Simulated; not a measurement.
Al2O3 (Cmc2_1), a vibration from a frozen displacement

Computed with DFT LDA, scalar-relativistic, plane waves, PAW. Cutoff 420 eV, Γ-centred 6×6×6 k-points, Gaussian smearing of 0.05 eV. No spin polarisation. Energies are free energies at this smearing, counted from the undisturbed cell; pressure is positive in compression.

The undisturbed cell (relaxed at this level; this form isn't the usual structure):

```yaml
crystal:
  lattice:
    - [4.81718, -2.73394, 0.00000]
    - [4.81718, 2.73394, 0.00000]
    - [0.00000, 0.00000, 4.88929]
  atoms:
    - { symbol: Al, position: [0.99357, 0.67106, 0.93106] }
    - { symbol: Al, position: [0.32894, 0.00643, 0.93106] }
    - { symbol: Al, position: [0.67106, 0.99357, 0.43106] }
    - { symbol: Al, position: [0.00643, 0.32894, 0.43106] }
    - { symbol: O, position: [0.78068, 0.21932, 0.49232] }
    - { symbol: O, position: [0.89859, 0.65931, 0.58665] }
    - { symbol: O, position: [0.34069, 0.10141, 0.58665] }
    - { symbol: O, position: [0.65931, 0.89859, 0.08665] }
    - { symbol: O, position: [0.10141, 0.34069, 0.08665] }
    - { symbol: O, position: [0.21932, 0.78068, 0.99232] }
```

Atom 1 (Al) is moved by x along the Cartesian unit vector (0.965, -0.190, 0.179); the cell and all other atoms stay fixed. The cell's volume is 128.78 Å³; the moved atoms weigh 26.982 u together and the others 176.939 u.

| x (Å) | ΔE (meV/cell) | total force on the moved atoms along the move (eV/Å) | pressure (GPa) |
| --- | --- | --- | --- |
| -0.3000 | 1121.96 | 6.0508 | 1.6294 |
| -0.2250 | 694.59 | 5.2816 | 0.8444 |
| -0.1500 | 340.25 | 4.0901 | 0.2370 |
| -0.0750 | 94.00 | 2.3793 | -0.0873 |
| 0.0000 | 0.00 | 0.0001 | -0.0060 |
| 0.0750 | 116.24 | -3.2730 | 0.6244 |
| 0.1500 | 521.78 | -7.7858 | 1.9833 |
| 0.2250 | 1328.41 | -14.0814 | 4.3126 |
| 0.2625 | 1930.50 | -18.1506 | 5.9441 |
| 0.3000 | 2699.72 | -23.0230 | 7.9589 |

Problem. What frequency belongs to this motion?

Solution. The force constant is k = −dF/dx = 37.682 eV/Å², from the parabola through x = -0.0750, 0 and 0.0750. In every cell the moved atoms swing against the rest, so the mass is μ = m₁m₂/(m₁ + m₂) = 23.411 u, and ν̃ = 521.5 cm⁻¹ × √(|k|/μ) = 662 cm⁻¹. The pattern needn't be a normal mode: ν̃² is then a weighted mean of the squared nonzero frequencies at the zone centre of this cell, taken without macroscopic field, so it lies between the lowest and the highest of them.

Problem. How far does the harmonic law reach?

Solution. At x = -0.300 Å, kx²/2 = 1695.70 meV against the computed 1121.96 meV (-33.8 %): the well softens in this direction at large amplitude.

Cost: 10 runs of about 14 core-minutes in all, on Intel Xeon Processor @ 2.50GHz (Skylake/Cascade Lake) (shared hosts).